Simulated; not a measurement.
An 8-atom cell of GaS started from a crystallographic database, relaxed with r2SCAN+rVV10. The symmetry is P6_3/mmc (No. 194, hexagonal); a = 3.580 Å, c = 15.563 Å in the conventional setting, 21.59 Å³ an atom. Ga is surrounded by 3 S at 2.33 Å and 1 Ga at 2.44 Å; S is surrounded by 3 Ga at 2.33 Å.

```cif
data_structure
_symmetry_space_group_name_H-M 'P6_3/mmc'
_symmetry_Int_Tables_number 194
_cell_length_a 3.5795
_cell_length_b 3.5795
_cell_length_c 15.5631
_cell_angle_alpha 90.000
_cell_angle_beta 90.000
_cell_angle_gamma 120.000
_cell_volume 172.69
loop_
_atom_site_label
_atom_site_type_symbol
_atom_site_symmetry_multiplicity
_atom_site_Wyckoff_symbol
_atom_site_fract_x
_atom_site_fract_y
_atom_site_fract_z
_atom_site_occupancy
Ga1 Ga 4 f 0.33333 0.66667 0.17170 1
S1 S 4 f 0.33333 0.66667 0.60286 1
```

The questions ask for values computed with a plane-wave code on this geometry. Calculated for a static, non-magnetic cell.

Problem. What gap does r2SCAN give, and where are the band edges?

Solution. The r2SCAN gap is indirect, 1.91 eV (Γ to M), below the direct gap of 2.27 eV at Γ.

Problem. What does PBE+SOC give for the gap (12×12×2 mesh)?

Solution. The PBE+SOC gap is indirect, 1.62 eV (Γ to M), below the direct gap of 1.76 eV at Γ. Spin-orbit coupling itself accounts for 0.00 eV. The gap differs by -0.29 eV from r2SCAN's.

Problem. Estimate the gap with HSE06 on 6×6×2.

Solution. HSE06 gives an indirect gap of 2.33 eV, from Γ to M; the least direct gap is 2.76 eV at Γ. The gap differs by +0.42 eV from r2SCAN's.

Problem. What does PBE0 give for the gap (6×6×2 mesh)?

Solution. With PBE0 the valence top lies at Γ and the conduction bottom at M, 3.02 eV higher; the smallest vertical gap, at Γ, is 3.43 eV. The gap differs by +1.11 eV from r2SCAN's.

Problem. How strongly does the crystal screen a field with clamped ions (r2SCAN)?

Solution. The clamped-ion dielectric constant comes out as 6.37 along x and y, 4.84 along z. Born charges, averaged over directions: Ga +1.83, S -1.83 e.

Problem. What do these levels agree on?

Solution. r2SCAN covers 40 % of the step from PBE to HSE06. Spin-orbit coupling moves the least or the direct gap by up to 0.01 eV, so it can be left out where a tenth of an eV counts. Among these functionals the gap stays indirect.

Problem. How do these values compare with experiment?

Solution.
Set against measured values:
- Also reported, of a kind that the calculated least gap can't be set against (optical): 2.52 eV. Source: about 2.52 eV (optical gap from photocurrent edge; photoconductivity spectroscopy; linear extrapolation of photocurrent edge on 300-350 nm flakes; direct or indirect not distinguished; “Growth and Liquid-Phase Exfoliation of GaSe1−xSx Crystals”, 2022, pmc:9605154).
- Gap, measured 2.53 eV (indirect), one of 2 reports from 2.53 to 2.59 eV: r2SCAN 1.91 (-0.62), PBE+SOC 1.62 (-0.91), HSE06 2.33 (-0.20), PBE0 3.02 (+0.49), PBE 1.62 (-0.91) eV. Source: 2.53 eV (indirect gap from photomodulated reflectance; 300 K; photomodulated reflectance; Literature value, inferred from photomodulated reflectance; crystal mainly beta with some epsilon polytype; quoted in “Vapor-liquid-solid growth of highly-mismatched semiconductor nanowires with high-fidelity van der Waals layer stacking”, 2022, arxiv:2211.03366).
- An end of the range of reports. Source: 2.59 eV (indirect fundamental gap; 77 K; Literature value quoted in introduction; method not stated; quoted in “Vapor-liquid-solid growth of highly-mismatched semiconductor nanowires with high-fidelity van der Waals layer stacking”, 2022, arxiv:2211.03366).
Measured gaps include zero-point and thermal shifts, optical ones also the exciton binding, and spin-orbit coupling, which only the levels marked +SOC hold. Reports marked as nanostructured, strained, doped, implanted or mixed samples, and transport gaps, were set aside.

The meshes of the hybrids are coarse, so their gaps aren't converged to the digits shown.

Run times: 8 timed runs behind this (inputs of 8 atoms) took 8.3 s to 6.5 min of wall time each (median 40 s), on 2 threads of AMD EPYC 7R13 (Zen 3), plus one NVIDIA H100 GPU for 3 of the runs. Among them: PBE band structure, 11 s on 2 threads; r2SCAN single point, 13 s on 2 threads; HSE06 single point, 54 s on one NVIDIA H100 GPU, with 2 threads; r2SCAN+rVV10 relaxation, 71 s on 2 threads; PBE0 single point, 2.5 min on one NVIDIA H100 GPU, with 2 threads. Launch command of the longest: `dft run input.yaml --threads 2 --pin off --max-ram 18432MiB --backend cpu --events-out ev --progress --plain --runs-dir out`. Each time covers all that its run computed. The hosts were shared, so the times are rough. The program was a development build.
